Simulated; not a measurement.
The cell is COD entry 9008635, as deposited and not checked against the literature; nothing was relaxed.

A run of the program printed the following.

```
Eu: projections on atomic orbitals take those of the free atom 1s2 2s2 2p6 3s2 3p6 3d10 4s2 4p6 4d10 4f7 5s2 5p6 5d0 6s2, of charge +0.00 (hamiltonian.pseudopotentials.projection_atoms)
Te: projections on atomic orbitals take those of the free atom 1s2 2s2 2p6 3s2 3p6 3d10 4s2 4p6 4d10 5s2 5p4, of charge +0.00 (hamiltonian.pseudopotentials.projection_atoms)
LAPW: plane waves up to 7.529 Å⁻¹, error target 5.0e-4 eV per atom; small_component_spin mean_spin; Te in spheres of 1.520 Å, 24 of its electrons in bands, Dirac shells []; Eu in spheres of 1.772 Å, 33 of its electrons in bands, Dirac shells []
Engine: dft
Pseudopotentials: kind: all_electron
Pseudopotential: Eu, LAPW, valence charge 33, Koelling and Harmon's equation, gaussian nucleus
Pseudopotential: Te, LAPW, valence charge 24, Koelling and Harmon's equation, gaussian nucleus
Functional definition: PBE
  parameter kappa = 0.804
  parameter beta = 0.06672455060314922
  exchange = pbe_x(kappa = kappa, mu = beta*pi^2/3)
  correlation = pbe_c(beta = beta)
Crystal: 2 atoms, lattice volume = 71.353 Å³
Basis set: ecut = 215.97872659616263 eV, 531 PW (Γ), exchange–correlation at level 2
Bands: 39, of which v1, the nominal top of the filled ones, is band 29 counted from 1 (28 counted from 0)
Symmetry: 48 space group operations
Space group: Fm-3m (ITA 225), of the structure as read, at distance tolerance 4.1e-5 Å
Magnetic group: BNS 225.116 (UNI 1618), of the structure as read, at distance tolerance 4.1e-5 Å
k-points: 56 of 1331
Non-local potential: Eu, projectors of the file, none
Non-local potential: Te, projectors of the file, none
Initial density: superposition of atomic densities (chi_scale 0.1, normalization cell)
Starting moments: Σ|m| = 7 μB on 1 of 2 sites
Initial wavefunctions: plane waves of lowest kinetic energy (no species holds an atomic orbital)
Functional: x = pbe(κ = 0.804, μ = 0.2195149727645171), c = pbe(β = 0.06672455060314922)
iter 1 solved again at ethr=7.35e-4 eV; its pass at ethr=1.00e-1 eV (dr2=4.19e-1 eV) is discarded
SCF iter   1: F=—  HF=-479959.134878 eV  |F-HF|=—  |Δ(HF+E_count)|=         —  Δρ=8.12e-3 (↑6.96e-3 ↓8.12e-3)  dr2=4.19e-1  dr2_m=6.61e-4  M=6.983 μB ∫|m|=7.053 μB  β_m=0.30  ethr=7.35e-4  ⟨swp⟩=2.1  Hψ=27227  notcnv=0
Mixer restart at iter 1: flushing history
preconditioner: auto → Kerker (q_TF=auto, 2.628 Å⁻¹)  [metal: Δε(μ)=0.005 eV  Ē_g=11.560 eV  σ=0.050 eV  W_gap=0.03  n_scr=14 (ndim 8)  ℏωp=20.1 eV  f_vac=0.036  D(μ)=0.92/eV (n_scr^D=0)]
spin=Collinear: Kerker preconditioning applied to the charge; magnetization (m = ρ↑ − ρ↓) channel mixes plain (no charge-response kernel on spin).
SCF iter   2: F=—  HF=-479959.103909 eV  |F-HF|=—  |Δ(HF+E_count)|=   3.10e-2  Δρ=6.82e-3 (↑5.76e-3 ↓6.82e-3)  dr2=2.98e-1  dr2_m=3.69e-4  M=6.986 μB ∫|m|=7.067 μB  β_m=0.64  ethr=7.35e-4  ⟨swp⟩=2.0  Hψ=12309  notcnv=0
SCF iter   3: F=—  HF=-479959.081815 eV  |F-HF|=—  |Δ(HF+E_count)|=   2.21e-2  Δρ=3.10e-3 (↑2.96e-3 ↓3.10e-3)  dr2=7.58e-2  dr2_m=5.77e-5  M=6.986 μB ∫|m|=7.089 μB  β_m=0.54  ethr=5.23e-4  ⟨swp⟩=2.0  Hψ=12497  notcnv=0
SCF iter   4: F=—  HF=-479959.061750 eV  |F-HF|=—  |Δ(HF+E_count)|=   2.01e-2  Δρ=2.04e-3 (↑1.78e-3 ↓2.04e-3)  dr2=2.84e-2  dr2_m=4.13e-5  M=6.993 μB ∫|m|=7.112 μB  β_m=0.72  ethr=1.33e-4  ⟨swp⟩=2.0  Hψ=12878  notcnv=0
SCF iter   5: F=—  HF=-479959.069625 eV  |F-HF|=—  |Δ(HF+E_count)|=   7.88e-3  Δρ=6.96e-4 (↑6.96e-4 ↓6.96e-4)  dr2=3.96e-3  dr2_m=3.02e-6  M=6.996 μB ∫|m|=7.121 μB  β_m=0.62  ethr=4.99e-5  ⟨swp⟩=2.0  Hψ=12946  notcnv=0
iter 6 solved again at ethr=3.83e-7 eV; its pass at ethr=6.95e-6 eV (dr2=2.18e-4 eV) is discarded
SCF iter   6: F=—  HF=-479959.069313 eV  |F-HF|=—  |Δ(HF+E_count)|=         —  Δρ=2.45e-4 (↑2.45e-4 ↓2.14e-4)  dr2=2.18e-4  dr2_m=1.50e-6  M=6.996 μB ∫|m|=7.124 μB  β_m=0.62  ethr=3.83e-7  ⟨swp⟩=2.0  Hψ=21098  notcnv=0
Mixer restart at iter 6: flushing history
the basis was enlarged: its passes take 2.7 MiB over the memory plan, 2 of 2 planned eigensolver slots
SCF iter   7: F=—  HF=-479959.069422 eV  |F-HF|=—  |Δ(HF+E_count)|=   1.08e-4  Δρ=1.72e-4 (↑1.72e-4 ↓1.48e-4)  dr2=1.26e-4  dr2_m=5.01e-7  M=6.996 μB ∫|m|=7.124 μB  β_m=0.81  ethr=3.83e-7  ⟨swp⟩=2.2  Hψ=12637  notcnv=0
SCF iter   8: F=—  HF=-479959.069530 eV  |F-HF|=—  |Δ(HF+E_count)|=   1.09e-4  Δρ=9.53e-5 (↑9.53e-5 ↓8.29e-5)  dr2=5.17e-5  dr2_m=7.16e-8  M=6.996 μB ∫|m|=7.123 μB  β_m=0.64  ethr=2.21e-7  ⟨swp⟩=2.9  Hψ=12789  notcnv=0
SCF iter   9: F=—  HF=-479959.069534 eV  |F-HF|=—  |Δ(HF+E_count)|=   3.97e-6  Δρ=4.37e-5 (↑3.53e-5 ↓4.37e-5)  dr2=1.15e-5  dr2_m=2.16e-8  M=6.997 μB ∫|m|=7.123 μB  β_m=0.61  ethr=9.07e-8  ⟨swp⟩=3.0  Hψ=12838  notcnv=0
SCF iter  10: F=—  HF=-479959.069541 eV  |F-HF|=—  |Δ(HF+E_count)|=   6.18e-6  Δρ=3.16e-5 (↑2.15e-5 ↓3.16e-5)  dr2=4.37e-6  dr2_m=1.97e-8  M=6.997 μB ∫|m|=7.123 μB  β_m=0.79  ethr=2.02e-8  ⟨swp⟩=3.0  Hψ=12826  notcnv=0
SCF iter  11: F=—  HF=-479959.069543 eV  |F-HF|=—  |Δ(HF+E_count)|=   2.47e-6  Δρ=8.65e-6 (↑7.68e-6 ↓8.65e-6)  dr2=2.10e-7  dr2_m=6.65e-10  M=6.997 μB ∫|m|=7.123 μB  β_m=0.89  ethr=7.67e-9  ⟨swp⟩=2.8  Hψ=12757  notcnv=0
SCF iter  12: F=—  HF=-479959.069543 eV  |F-HF|=—  |Δ(HF+E_count)|=   2.36e-7  Δρ=2.08e-6 (↑2.03e-6 ↓2.08e-6)  dr2=1.90e-8  dr2_m=1.95e-12  M=6.997 μB ∫|m|=7.123 μB  β_m=0.84  ethr=3.68e-10  ⟨swp⟩=3.0  Hψ=12957  notcnv=0
SCF iter  13: F=-479959.069543 eV  HF=-479959.069543 eV  |F-HF|=8.32e-9  |Δ(HF+E_count)|=   1.20e-8  Δρ=1.12e-6 (↑1.12e-6 ↓6.35e-7)  dr2=3.65e-9  dr2_m=7.17e-11  M=6.997 μB ∫|m|=7.123 μB  ethr=3.33e-11  ⟨swp⟩=3.0  Hψ=12875  notcnv=0
SCF 1 converged in 13 iterations: F = -479959.069543 eV  dr2 = 3.65e-9
NSCF: frozen V_eff on 57 k-points
SCF converged after 13 iterations
Magnetization: 6.9966 μB (31.9983 up, 25.0017 down)
Absolute magnetization: 7.1231 μB (∫|ρ↑−ρ↓|)
Spin contamination: 0.0108 ħ² per cell (⟨S²⟩ above its minimum at these occupations)
Per-site moments (μB) at R_I (Å): [(6.93832723340147, 1.771767765654998), (-0.06160835054886604, 1.5202321852903795)]
Free energy (F): -479959.069543 eV
Harris-Foulkes:  -479959.069543 eV  (|F-HF|=8.32e-9)
Internal energy: -479959.061580 eV  (E = F + TS)
E sigma→0 (E₀):  -479959.065562 eV
Entropy (-TS):   -0.007963 eV (-3.982 meV/atom)
Fermi energy:    11.948000 eV
--- Per-component energies (eV) ---
  E_band       = -3718.129605
  E_kinetic    = 515138.594598
  E_xc         = -11414.858301
  E_electrostatic = -983682.797877  (all electrons and nuclei)
  E_smearing   = -0.007963  (= −TS)
  E_closure    = 0.000000  (closes the sum)
  E_atoms      = -479942.249720  (free atoms, spherical and without spin; not in F)
  Σ components = -479959.069543   (vs F -479959.069543, Δ=0.00e0)
  Basis errors (estimates in eV, not in F): energy 1.2e-4 per atom: plane waves 1.0e-4 (5.3e-5 summed), levels above the bands 1.2e-53, relativity 6.3e-8, radial functions 2.3e-5, core shells 9.3e-9; eigenvalues (radial functions only) 9.5e-7; not estimated: angular momenta, meshes, grids; target (lapw.basis_error) 5.0e-4; muffin-tin radii Te 1.520 Å, Eu 1.772 Å
--- Forces (eV/Å), atoms counted from 1 ---
  atom   1  Eu    -0.00000000    -0.00000000    -0.00000000
  atom   2  Te    -0.00000000     0.00000000    -0.00000000
  max |Σ_I F_I| component: 2.06e-30 eV/Å
--- Stress (GPa, compression-positive) ---
       -0.618420       0.000000      -0.000000
        0.000000      -0.618420      -0.000000
       -0.000000      -0.000000      -0.618420
  P = ⅓ Tr σ = -0.6184 GPa (-6.184 kbar)
--- Band table (eV; the first three rows and the last of 112) ---
  k-point 0 ↑: bands = ["-243.8879", "-243.8879", "-243.8879", "-147.5124", "-120.5534", "-120.5534", "-120.5534", "-120.5462", "-120.5462", "-97.5503", "-97.5503", "-97.5503", "-29.5506", "-24.8916", "-24.8916", "-24.8790", "-24.8790", "-24.8790", "-8.3930", "-8.3930", "-8.3930", "0.2188", "10.0916", "10.0916", "10.0916", "11.5599", "11.6473", "11.6473", "11.6473", "11.9856", "11.9856", "11.9856", "12.9415", "12.9415", "12.9415", "13.0168", "13.5416", "13.5416", "17.9113"]
  k-point 1 ↑: bands = ["-243.8879", "-243.8879", "-243.8879", "-147.5124", "-120.5534", "-120.5534", "-120.5534", "-120.5462", "-120.5462", "-97.5503", "-97.5503", "-97.5503", "-29.5504", "-24.8916", "-24.8916", "-24.8790", "-24.8790", "-24.8790", "-8.4022", "-8.3934", "-8.3934", "0.2696", "9.7218", "9.9742", "9.9742", "11.5587", "11.6383", "11.6383", "11.6475", "11.8316", "11.8841", "11.8841", "12.9824", "13.0740", "13.0740", "13.5860", "13.8522", "13.8522", "18.1643"]
  k-point 2 ↑: bands = ["-243.8879", "-243.8879", "-243.8879", "-147.5124", "-120.5534", "-120.5534", "-120.5534", "-120.5462", "-120.5462", "-97.5503", "-97.5503", "-97.5503", "-29.5497", "-24.8917", "-24.8917", "-24.8789", "-24.8789", "-24.8789", "-8.4267", "-8.3944", "-8.3944", "0.4100", "8.9549", "9.6930", "9.6930", "11.5550", "11.6180", "11.6180", "11.6482", "11.7108", "11.7502", "11.7502", "13.0765", "13.3855", "13.3855", "14.6058", "14.6058", "14.6477", "18.6968"]
  k-point 55 ↓: bands = ["-238.4053", "-238.4053", "-238.4053", "-147.5181", "-115.0983", "-115.0983", "-115.0841", "-115.0841", "-115.0841", "-97.5565", "-97.5565", "-97.5565", "-26.4631", "-24.9037", "-24.9015", "-24.8911", "-24.8910", "-24.8906", "-6.1909", "-6.1901", "-6.1531", "0.8297", "8.5951", "8.7940", "9.0213", "13.8887", "14.4960", "15.0849", "16.0283", "16.1697", "16.2238", "16.3636", "16.3831", "16.4779", "16.4929", "16.6169", "16.7484", "18.3018", "19.3574"]
--- Löwdin populations: 2 sites ---
  site symbol       q [e]    m [muB]
     0     Eu     62.8010     7.0841
     1     Te     52.1629    -0.0994
  spilling = 0.000315 (of n_electrons = 115.000000)
```

The cell and starting positions:

```
CELL_PARAMETERS angstrom
0.00000 3.29200 3.29200
3.29200 0.00000 3.29200
3.29200 3.29200 0.00000
ATOMIC_POSITIONS crystal
Eu 0.00000 0.00000 0.00000
Te 0.50000 0.50000 0.50000
```

Parts of the input that the log doesn't repeat:

```yaml
  band_path:
    path:
      - [0.0, 0.0, 0.0]
      - [0.5, 0.0, 0.5]
      - [0.625, 0.25, 0.625]
      - [0.375, 0.375, 0.75]
      - [0.0, 0.0, 0.0]
      - [0.5, 0.5, 0.5]
      - [0.5, 0.25, 0.75]
      - [0.5, 0.0, 0.5]
    npoints: 8
output:
  forces: true
  stress: true
  eigenvalues: true
  populations: true
  dos: { projected: true, de: 0.2, e_range: [-14, 8] }
```

Write the input that produced this log.


```yaml
crystal:
  lattice:
    - [0.0, 3.292, 3.292]
    - [3.292, 0.0, 3.292]
    - [3.292, 3.292, 0.0]
  atoms:
    - { symbol: Eu, position: [0.0, 0.0, 0.0], spin: 7.0 }
    - { symbol: Te, position: [0.5, 0.5, 0.5] }
magnetization:
  spin_polarized: true
kpoints:
  mp_grid: { grid: [11, 11, 11] }
  band_path:
    path:
      - [0.0, 0.0, 0.0]
      - [0.5, 0.0, 0.5]
      - [0.625, 0.25, 0.625]
      - [0.375, 0.375, 0.75]
      - [0.0, 0.0, 0.0]
      - [0.5, 0.5, 0.5]
      - [0.5, 0.25, 0.75]
      - [0.5, 0.0, 0.5]
    npoints: 8
scf:
  occupations: { method: fermi_dirac, width: 0.05 }
hamiltonian:
  xc: pbe
  pseudopotentials: { kind: all_electron, lapw: { basis_error: 0.0005 } }
output:
  forces: true
  stress: true
  eigenvalues: true
  populations: true
  dos: { projected: true, de: 0.2, e_range: [-14, 8] }
```
This is the input that was run; digits and keys that the log doesn't show could differ in an equivalent one.

The run behind this (2 atoms in its input) took 79 s of wall time on one thread (processor not recorded). Launch command: `dft run input.yaml --threads 1 --pin off --max-ram 3072MiB --backend cpu --events-out ev --progress --plain --runs-dir out`. The program was a development build.
